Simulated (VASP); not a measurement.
# TiH (P6_3/mmc) in VASP: notebook, part 2 of 2

VASP 6.6.1. The steps go on from the part before.

### Step 4. Density of states, TB-mBJ (volume scaled by 1.25)

The input, POSCAR:

```
TiH
3.0998
    0.999993781147      0.000000000000      0.000000000000
   -0.499996890541      0.866020018066      0.000000000000
    0.000000000000      0.000000000000      1.829057225853
Ti H
2 2
Direct
    0.0000000000      0.0000000000      0.5000000000
    0.0000000000      0.0000000000      0.0000000000
    0.3333333333      0.6666666667      0.2500000000
    0.6666666667      0.3333333333      0.7500000000
```

The input, INCAR.step1:

```
  PREC = Accurate
  ENCUT = 520
  EDIFF = 1E-5
  ISMEAR = 0
  SIGMA = 0.05
  LREAL = F
  LASPH = T
  NELM = 80
  ALGO = Normal
  ISIF = 2
  LWAVE = T
  LCHARG = F
  LMAXMIX = 4
  NBANDS = 19
  GGA = PE
```

The input, INCAR.step2:

```
  PREC = Accurate
  ENCUT = 520
  EDIFF = 1E-7
  ISMEAR = -5
  SIGMA = 0.05
  LREAL = F
  LASPH = T
  NELM = 80
  ALGO = Normal
  ISIF = 2
  LWAVE = F
  LCHARG = F
  LMAXMIX = 4
  METAGGA = MBJ
  LORBIT = 11
  NBANDS = 19
  ISTART = 1
  NEDOS = 1001
```

The input, KPOINTS:

```
regular mesh
0
Gamma
  11 11 5
```

Potentials or basis: VASP PAW PBE potentials, release 64 (Ti_pv, H).

The run is started by

```bash
$ cat potpaw_PBE.64/Ti_pv/POTCAR potpaw_PBE.64/H/POTCAR > POTCAR
$ cp INCAR.step1 INCAR
$ mpirun -np 1 vasp_std > vasp.out
$ cp INCAR.step2 INCAR
$ mpirun -np 1 vasp_std > vasp.out
```

It took 2 min on 1 thread of AMD EPYC 7R43 (Zen 3), shared host; peak memory 0.16 GiB.

The run converged. Its results:

- Band gap on the k mesh: none (metal or under the smearing width)
- Valence electrons inside the program's atomic spheres: Ti 8.49; H 0.53

Levels at points of the mesh, in eV from the Fermi level:
```tsv
k point	band 7	band 8	band 9	band 10	band 11	band 12	band 13	band 14	band 15	band 16
(0.00, 0.00, 0.00)	-8.45	-5.56	-2.42	-1.46	0.31	0.31	0.78	0.78	1.42	1.42
```

States per cell in windows of 1 eV (zero at the Fermi level; states under -8 eV left out):
```csv
from (eV),total,Ti1_d,Ti2_d,H3_s,H4_s,Ti1_s,Ti2_s
-8.0,0.39,0.00,0.00,0.04,0.04,0.03,0.03
-7.0,0.92,0.02,0.02,0.11,0.11,0.05,0.05
-6.0,2.62,0.16,0.16,0.35,0.35,0.03,0.03
-5.0,0.00,0.00,0.00,0.00,0.00,0.00,0.00
-4.0,0.00,0.00,0.00,0.00,0.00,0.00,0.00
-3.0,0.08,0.02,0.02,0.00,0.00,0.00,0.00
-2.0,2.78,0.82,0.82,0.01,0.01,0.07,0.07
-1.0,3.23,1.13,1.13,0.01,0.01,0.05,0.05
0.0,3.17,1.23,1.23,0.00,0.00,0.01,0.01
1.0,5.93,2.45,2.45,0.01,0.01,0.04,0.04
2.0,4.19,1.84,1.84,0.02,0.02,0.01,0.01
3.0,0.80,0.29,0.29,0.02,0.02,0.01,0.01
4.0,1.65,0.37,0.37,0.04,0.04,0.12,0.12
5.0,0.30,0.06,0.06,0.02,0.02,0.02,0.02
6.0,0.00,0.00,0.00,0.00,0.00,0.00,0.00
```

Caveat: the PAW data sets were made with another functional, which shifts forces and pressure a little; tetrahedron occupations give inexact forces and stress in metals.

### Step 5. Core levels, revPBE+D2

The input, INCAR:

```
PREC     = Accurate       # precision mode
ENCUT    = 520            # plane-wave cutoff, eV
EDIFF    = 1E-6           # SCF threshold, eV
ISMEAR   = -5             # smearing method
SIGMA    = 0.05           # smearing width, eV
LREAL    = F              # projectors in reciprocal space
LASPH    = T              # aspherical terms in the spheres
NELM     = 100            # most SCF steps
ALGO     = Normal         # electronic algorithm
ISIF     = 2              # what is computed and relaxed
LWAVE    = F              # write WAVECAR
LCHARG   = F              # write CHGCAR
GGA      = RE             # functional
IVDW     = 1              # dispersion correction
ICORELEVEL= 1
```

KPOINTS is that of step 4.

The input, POSCAR:

```
TiH
1.0
    2.8775815179      0.0000000000      0.0000000000
   -1.4387907589      2.4920586959      0.0000000000
    0.0000000000      0.0000000000      5.2632940000
Ti H
2 2
Direct
    0.0000000000      0.0000000000      0.5000000000
    0.0000000000      0.0000000000      0.0000000000
    0.3333333333      0.6666666667      0.2500000000
    0.6666666667      0.3333333333      0.7500000000
```

Potentials or basis: VASP PAW PBE potentials, release 64 (Ti_sv, H).

The run is started by

```bash
$ cat potpaw_PBE.64/Ti_sv/POTCAR potpaw_PBE.64/H/POTCAR > POTCAR
$ mpirun -np 1 vasp_std > vasp.out
```

OUTCAR:

```text
PREC = Accurate
   ENCUT = 520
   EDIFF = 1E-6
   ISMEAR = -5
   LREAL = F
   LASPH = T
   NELM = 100
   ISIF = 2
   GGA = RE
   IVDW = 1
  IVDW =   1

 ion  position               nearest neighbor table
   1  0.000  0.000  0.500-   2 2.63   2 2.63
   2  0.000  0.000  0.000-   1 2.63   1 2.63
   3  0.333  0.667  0.250-
   4  0.667  0.333  0.750-

  LATTYP: Found a hexagonal cell.
 ALAT       =     2.8775815179
 C/A-ratio  =     1.8290686006

  Lattice vectors:

 A1 = (   2.8775815179,   0.0000000000,   0.0000000000)
 A2 = (  -1.4387907589,   2.4920586959,   0.0000000000)
 A3 = (   0.0000000000,   0.0000000000,   5.2632940000)

Analysis of symmetry for initial positions (statically):
=====================================================================
 Subroutine PRICEL returns:
 Original cell was already a primitive cell.

 Routine SETGRP: Setting up the symmetry group for a
 hexagonal supercell.

 Subroutine GETGRP returns: Found 24 space group operations
 (whereof 12 operations were pure point group operations)
 out of a pool of 24 trial point group operations.

The static configuration has the point symmetry D_3d.
 The point group associated with its full space group is D_6h.

Analysis of symmetry for dynamics (positions and initial velocities):
=====================================================================
 Subroutine PRICEL returns:
 Original cell was already a primitive cell.

 Routine SETGRP: Setting up the symmetry group for a
 hexagonal supercell.

 Subroutine GETGRP returns: Found 24 space group operations
 (whereof 12 operations were pure point group operations)
 out of a pool of 24 trial point group operations.

The dynamic configuration has the point symmetry D_3d.
 The point group associated with its full space group is D_6h.

 Subroutine INISYM returns: Found 24 space group operations
 (whereof 12 operations are pure point group operations),
 and found     1 'primitive' translations

----------------------------------------------------------------------------------------

                                     Primitive cell

  volume of cell :      37.7436

  direct lattice vectors                    reciprocal lattice vectors
     2.877581518  0.000000000  0.000000000     0.347514047  0.200637329  0.000000000
    -1.438790759  2.492058696  0.000000000     0.000000000  0.401274658  0.000000000
     0.000000000  0.000000000  5.263294000     0.000000000  0.000000000  0.189995087

  length of vectors
     2.877581518  2.877581518  5.263294000     0.401274658  0.401274658  0.189995087

  position of ions in fractional coordinates (direct lattice)
     0.000000000  0.000000000  0.500000000
     0.000000000  0.000000000  0.000000000
     0.333333333  0.666666667  0.250000000
     0.666666667  0.333333333  0.750000000

  ion indices of the primitive-cell ions
   primitive index   ion index
                 1           1
                 2           2
                 3           3
                 4           4

----------------------------------------------------------------------------------------

[... 50 lines left out ...]
  0.090909  0.090909  0.200000     12.000000
  0.181818  0.090909  0.200000     24.000000
 [... further k-points ...]
   k-points           NKPTS =     48   k-points in BZ     NKDIM =     48   number of bands    NBANDS=     17
   number of dos      NEDOS =    301   number of ions     NIONS =      4
   total plane-waves  NPLWV =  23040
   dimension x,y,z NGX =    24 NGY =   24 NGZ =   40
   dimension x,y,z NGXF=    48 NGYF=   48 NGZF=   80
   ions per type =               2   2
   NGX,Y,Z   is equivalent  to a cutoff of  13.87, 13.87, 12.63 a.u.
   NGXF,Y,Z  is equivalent  to a cutoff of  27.73, 27.73, 25.27 a.u.
 SYSTEM =  unknown system
   PREC   = accura    normal or accurate (medium, high low for compatibility)
   ISTART =      0    job   : 0-new  1-cont  2-samecut
   ICHARG =      2    charge: 1-file 2-atom 10-const
   ISPIN  =      1    spin polarized calculation?
   LNONCOLLINEAR =      F non collinear calculations
   LSORBIT =      F    spin-orbit coupling
   LASPH  =      T    aspherical Exc in radial PAW
   ENCUT  =  520.0 eV  38.22 Ry    6.18 a.u.   5.35  5.35  9.79*2*pi/ulx,y,z
   NELM   =    100;   NELMIN=  2; NELMDL= -5     # of ELM steps
   EDIFF  = 0.1E-05   stopping-criterion for ELM
   LREAL  =      F    real-space projection
   EDIFFG = 0.1E-04   stopping-criterion for IOM
   NSW    =      0    number of steps for IOM
   IBRION =     -1    ionic relax: 0-MD 1-quasi-New 2-CG
   NFREE  =      0    steps in history (QN), initial steepest desc. (CG)
   ISIF   =      2    stress and relaxation
   ISYM   =      2    0-nonsym 1-usesym 2-fastsym
   POTIM  = 0.5000    time-step for ionic-motion
   TEBEG  =    0.0;   TEEND  =   0.0 temperature during run
   PSTRESS=    0.0 pullay stress
   NELECT =      26.0000    total number of electrons
   NUPDOWN=      -1.0000    fix difference up-down
   EMIN   =  10.00;   EMAX   =-10.00  energy-range for DOS
   EFERMI =   0.00;   METHOD = LEGACY
   ISMEAR =    -5;   SIGMA  =   0.05  broadening in eV -4-tet -1-fermi 0-gaus
   EFERMI_NEDOS =   21; number of points for ismear=-14 and -15
   IALGO  =     38    algorithm
   IMIX   =      4    mixing-type and parameters
     AMIX     =   0.40;   BMIX     =  1.00
     AMIX_MAG =   1.60;   BMIX_MAG =  1.00
  volume/ion in A,a.u.               =       9.44        63.68
  Fermi-wavevector in a.u.,A,eV,Ry     =   1.445833  2.732228 28.442065  2.090433
  Thomas-Fermi vector in A             =   2.563970
   LORBIT       =      0    0 simple, 1 ext, 2 COOP (PROOUT), +10 PAW based schemes
   GGA     = RE    functional components
   LHFCALC =     F    Hartree Fock is set to
   AEXX    =    0.0000 exact exchange contribution
   IVDW    =     1    specifies the selected vdW correction
   LEPSILON=     F    determine dielectric tensor
   LRPA    =     F    only Hartree local field effects (RPA)
 non-spin polarized calculation
 Fermi weights with tetrahedron method with Bloechl corrections
  energy-cutoff  :      520.00
  volume of cell :       37.74
 maximum number of plane-waves:      1051
 NGX is ok and might be reduce to    24
   NGX = 11   NGY = 11   NGZ = 19

 number of electron      25.9999992 magnetization

 Free energy of the ion-electron system (eV)
  ---------------------------------------------------
  ext. energy  EPLUGINS =         0.00000000
  ---------------------------------------------------
  free energy    TOTEN  =       -22.28712103 eV

  energy without entropy =      -22.28712103  energy(sigma->0) =      -22.28712103

 the core state eigenenergies are
   1-  1s  -4853.9763  2s   -522.3690  2p   -429.6801
   2-  1s  -4853.9763  2s   -522.3690  2p   -429.6801
   3-
   4-

 E-fermi :   8.7512     XC(G=0): -11.6016

 val. band max:        8.7526574072   @ k =   0.0909   0.0909   0.4000
 cond. band min:       8.6989965848   @ k =   0.1818   0.0909   0.4000
 fundamental gap:     -0.0536608223
 Fermi energy:         8.7512059635

 k-point     1 :       0.0000    0.0000    0.0000
  band No.  band energies     occupation
      1     -48.2028      2.00000
      2     -48.0724      2.00000
      3     -24.8271      2.00000
      4     -24.1272      2.00000
      5     -24.1272      2.00000
      6     -24.0434      2.00000
[... 272 lines left out ...]
 k-point    15 :       0.2727    0.2727    0.0000
  band No.  band energies     occupation
      1     -48.0985      2.00000
      2     -47.9757      2.00000
      3     -24.6797      2.00000
      4     -24.6268      2.00000
      5     -24.4921      2.00000

------------------------ aborting loop because EDIFF is reached ----------------------------------------

  DFT-D2 method for vdW energy calculation

  Number of pair interactions contributing to vdW energy:  138792

  Edisp (eV):   -1.37771

  FORCE on cell =-STRESS in cart. coord.  units (eV):
  Direction    XX          YY          ZZ          XY          YZ          ZX
  --------------------------------------------------------------------------------------
  -------------------------------------------------------------------------------------
  Total      -0.20674    -0.20674    -0.84740    -0.00000     0.00000    -0.00000
  in kB      -8.77587    -8.77587   -35.97139    -0.00000     0.00000    -0.00000
  external pressure =      -17.84 kB  Pullay stress =        0.00 kB

 VOLUME and BASIS-vectors are now :
 -----------------------------------------------------------------------------
  energy-cutoff  :      520.00
  volume of cell :       37.74
      direct lattice vectors                 reciprocal lattice vectors
     2.877581518  0.000000000  0.000000000     0.347514047  0.200637329  0.000000000
    -1.438790759  2.492058696  0.000000000     0.000000000  0.401274658  0.000000000
     0.000000000  0.000000000  5.263294000     0.000000000  0.000000000  0.189995087

 POSITION                                       TOTAL-FORCE (eV/Angst)
 -----------------------------------------------------------------------------------
      0.00000      0.00000      2.63165        -0.000000     -0.000000     -0.000000
      0.00000      0.00000      0.00000        -0.000000     -0.000000     -0.000000
     -0.00000      1.66137      1.31582        -0.000000      0.000000      0.000000
      1.43879      0.83069      3.94747         0.000000      0.000000     -0.000000
 -----------------------------------------------------------------------------------
    total drift:                               -0.000000      0.000000      0.000000

  FREE ENERGIE OF THE ION-ELECTRON SYSTEM (eV)
  ---------------------------------------------------
  free  energy   TOTEN  =       -23.6648285914 eV

  energy  without entropy=      -23.6648285914  energy(sigma->0) =      -23.66482859
```

Run time: 33 s. Hardware: 1 thread of AMD EPYC 7R43 (Zen 3), shared host; peak memory 0.14 GiB.

What came out:

| Property | Result |
| --- | --- |
| Free energy | -23.6648 eV |
| Pressure | -1.8 GPa |
| Band gap on the k mesh | none (metal or under the smearing width) |
| Dispersion energy per atom | -0.344 eV |

Stress tensor (GPa, compression positive):
```
-0.88  0.00  0.00
 0.00 -0.88  0.00
 0.00  0.00 -3.60
```

Caveat: atom-pairwise D2, TS and ULG terms overbind metals; the PAW data sets were made with another functional, which shifts forces and pressure a little; pairwise dispersion overbinds metals, which lowers pressure and volume; tetrahedron occupations give inexact forces and stress in metals.

### Step 6. For comparison

An earlier run on the cell as given: functional PBE; potentials or basis VASP PAW PBE potentials, release 64 (Ti_sv, H); cutoff 520 eV; k mesh 11 × 11 × 5; occupations fermi-dirac, width 0.05 eV; no spin polarisation.

- Pressure: -0.4 GPa
- Band gap on the k mesh: none (metal or under the smearing width)

### Step 7. Overview

```csv
task,level,potentials or basis,U,cell,cutoff (eV),smearing,gap on the mesh (eV),pressure (GPa)
band structure,LDA,"VASP PAW LDA potentials, release 64 (Ti_sv, H)",-,cell strained at random at fixed volume,520,gaussian 0.01 eV,-,-
band structure,PBE+D3(BJ)+U,"VASP PAW PBE potentials, release 54 (Ti, H)",Ti d U = 3 eV,cell strained at random at fixed volume,500,fermi-dirac 0.1 eV,-,2.8
density of states,TB-mBJ,"VASP PAW PBE potentials, release 64 (Ti_pv, H)",-,volume scaled by 1.25,520,tetrahedron,none,-
core levels,revPBE+D2,"VASP PAW PBE potentials, release 64 (Ti_sv, H)",-,as given,520,tetrahedron,none,-1.8
single point,PBE,"VASP PAW PBE potentials, release 64 (Ti_sv, H)",-,as given,520,fermi-dirac 0.05 eV,none,-0.4
```

Alike in all rows: no spin polarisation; k mesh 11 × 11 × 5.

Caveats: pairwise dispersion overbinds metals, which lowers pressure and volume (some runs); the PAW data sets were made with another functional, which shifts forces and pressure a little (some runs); tetrahedron occupations give inexact forces and stress in metals (some runs); U without spin polarisation on a metal has little footing (some runs); the U is typed as a test and isn't derived for this compound (some runs); atom-pairwise D2, TS and ULG terms overbind metals (some runs).

Absolute energies hang on the potentials; compare differences alone.
